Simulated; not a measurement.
Structure: ZnGeO3 (R-3) from a database structure, at its r2SCAN+rVV10 minimum. It is trigonal, R-3 (No. 148); conventional cell a = 4.957 Å, c = 13.785 Å, 9.78 Å³ an atom. Zn has 6 O at 1.99–2.28 Å; Ge has 6 O at 1.87–1.93 Å; O has 2 Ge at 1.87–1.93 Å and 2 Zn at 1.99–2.28 Å.

```yaml
crystal:
  lattice:
    - [2.47855, 1.43099, 4.59502]
    - [-2.47855, 1.43099, 4.59502]
    - [0.00000, -2.86198, 4.59502]
  atoms:
    - { symbol: Zn, position: [0.63282, 0.63282, 0.63282] }
    - { symbol: Zn, position: [0.36718, 0.36718, 0.36718] }
    - { symbol: Ge, position: [0.84395, 0.84395, 0.84395] }
    - { symbol: Ge, position: [0.15605, 0.15605, 0.15605] }
    - { symbol: O, position: [0.56139, 0.95316, 0.21515] }
    - { symbol: O, position: [0.95316, 0.21515, 0.56139] }
    - { symbol: O, position: [0.21515, 0.56139, 0.95316] }
    - { symbol: O, position: [0.43861, 0.04684, 0.78485] }
    - { symbol: O, position: [0.78485, 0.43861, 0.04684] }
    - { symbol: O, position: [0.04684, 0.78485, 0.43861] }
```

3 runs of a plane-wave code on this cell differ in the functional (and in the settings that go with it). Levels are in eV from each run's valence top; v1 is the last filled band, c1 the first empty one.

Run A, mean stress +1.1 GPa (compression positive):
```tsv
point	v2	v1	c1	c2
Γ	-0.19	-0.19	5.21	9.14
T	-0.24	-0.24	7.93	8.45
H₂	-0.29	-0.15	8.89	9.28
```

Run B, mean stress +1.6 GPa (compression positive):
```tsv
point	v2	v1	c1	c2
Γ	-0.17	-0.17	3.25	6.98
T	-0.26	-0.26	5.87	6.35
H₂	-0.27	-0.13	6.76	7.12
```

Run C, mean stress +1.2 GPa (compression positive):
```tsv
point	v2	v1	c1	c2
Γ	-0.19	-0.19	4.49	8.37
T	-0.24	-0.24	7.17	7.69
H₂	-0.28	-0.15	8.12	8.51
```

Question: Match the runs to r2SCAN, HSE06, PBE0.

Answer: A is PBE0, B is r2SCAN, C is HSE06. In order of the gap: r2SCAN 3.25, HSE06 4.49, PBE0 5.21 eV.

Calculated for a static, non-magnetic cell.

Spin-orbit coupling is left out.

The stress of a hybrid is loosely converged in these runs.

The meshes of the hybrids are coarse, so their gaps aren't converged to the digits shown.

Time and hardware: 6 timed runs behind this (inputs of 10 atoms) took 12 s to 5 min of wall time each (median 87 s), on 4 threads of Intel Xeon at 2.5 GHz (Skylake/Cascade Lake). Among them: PBE band structure, 12 s; r2SCAN single point, 18 s; r2SCAN+rVV10 relaxation, 1.9 min; PBE0 single point, 5 min; HSE06 single point, 5 min. Launch command: `dft run input.yaml --threads 4 --pin off --max-ram 6451MiB --backend cpu --events-out ev --progress --plain --runs-dir out`. This isn't a like-for-like benchmark. The hosts were shared, so the times are rough. The program was a development build.
